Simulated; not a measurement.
# Cost of a DFT run on HfP2O7

```yaml
crystal:
  lattice:
    - [8.38818345, 0.0, 0.0]
    - [0.0, 8.38818345, 0.0]
    - [0.0, 0.0, 8.38818345]
  atoms:
    - { symbol: Hf, position: [0.0, 0.0, 0.0] }
    - { symbol: Hf, position: [0.0, 0.5, 0.5] }
    - { symbol: Hf, position: [0.5, 0.0, 0.5] }
    - { symbol: Hf, position: [0.5, 0.5, 0.0] }
    - { symbol: P, position: [0.1078953, 0.8921047, 0.3921047] }
    - { symbol: P, position: [0.1078953, 0.6078953, 0.8921047] }
    - { symbol: P, position: [0.3921047, 0.1078953, 0.8921047] }
    - { symbol: P, position: [0.3921047, 0.3921047, 0.3921047] }
    - { symbol: P, position: [0.6078953, 0.6078953, 0.6078953] }
    - { symbol: P, position: [0.6078953, 0.8921047, 0.1078953] }
    - { symbol: P, position: [0.8921047, 0.1078953, 0.6078953] }
    - { symbol: P, position: [0.8921047, 0.3921047, 0.1078953] }
    - { symbol: O, position: [0.0, 0.0, 0.5] }
    - { symbol: O, position: [0.0, 0.5, 0.0] }
    - { symbol: O, position: [0.05722643, 0.72241662, 0.4206634] }
    - { symbol: O, position: [0.05722643, 0.77758338, 0.9206634] }
    - { symbol: O, position: [0.0793366, 0.94277357, 0.22241662] }
    - { symbol: O, position: [0.0793366, 0.55722643, 0.72241662] }
    - { symbol: O, position: [0.22241662, 0.0793366, 0.94277357] }
    - { symbol: O, position: [0.22241662, 0.4206634, 0.44277357] }
    - { symbol: O, position: [0.27758338, 0.5793366, 0.94277357] }
    - { symbol: O, position: [0.27758338, 0.9206634, 0.44277357] }
    - { symbol: O, position: [0.4206634, 0.05722643, 0.72241662] }
    - { symbol: O, position: [0.4206634, 0.44277357, 0.22241662] }
    - { symbol: O, position: [0.44277357, 0.27758338, 0.9206634] }
    - { symbol: O, position: [0.44277357, 0.22241662, 0.4206634] }
    - { symbol: O, position: [0.5, 0.5, 0.5] }
    - { symbol: O, position: [0.5, 0.0, 0.0] }
    - { symbol: O, position: [0.55722643, 0.72241662, 0.0793366] }
    - { symbol: O, position: [0.55722643, 0.77758338, 0.5793366] }
    - { symbol: O, position: [0.5793366, 0.55722643, 0.77758338] }
    - { symbol: O, position: [0.5793366, 0.94277357, 0.27758338] }
    - { symbol: O, position: [0.72241662, 0.0793366, 0.55722643] }
    - { symbol: O, position: [0.72241662, 0.4206634, 0.05722643] }
    - { symbol: O, position: [0.77758338, 0.5793366, 0.55722643] }
    - { symbol: O, position: [0.77758338, 0.9206634, 0.05722643] }
    - { symbol: O, position: [0.9206634, 0.05722643, 0.77758338] }
    - { symbol: O, position: [0.9206634, 0.44277357, 0.27758338] }
    - { symbol: O, position: [0.94277357, 0.22241662, 0.0793366] }
    - { symbol: O, position: [0.94277357, 0.27758338, 0.5793366] }
kpoints:
  mp_grid: { grid: [3, 3, 3] }
scf:
  occupations: { method: fermi_dirac, width: 0.02 }
hamiltonian:
  xc: pbe
  pseudopotentials: { kind: paw }
output:
  forces: true
  stress: true
  populations: true
  efg:
    quadrupole_moments_barn: { Hf: 3.365, O: -0.02558 }
    contact_densities: true
```

```sh
dft run input.yaml --threads 1 --pin off --max-ram 2560MiB --backend cpu --events-out ev --progress --plain --runs-dir out
```

It runs on 1 thread of Arm Neoverse V1 (aarch64; 8 cores open to the job, memory cap 2.5 GiB, no GPU), a shared host with a load of 0.5 a core.

Problem. How much time and memory should be set aside?

Solution. About 65 s of wall time (65 s of CPU time) and 1.2 GiB. The run holds 312 valence electrons in 196 bands, about 11513 plane waves a k-point and 4 irreducible k-points, and took 8 SCF iterations. Times on a shared host vary by tens of per cent.
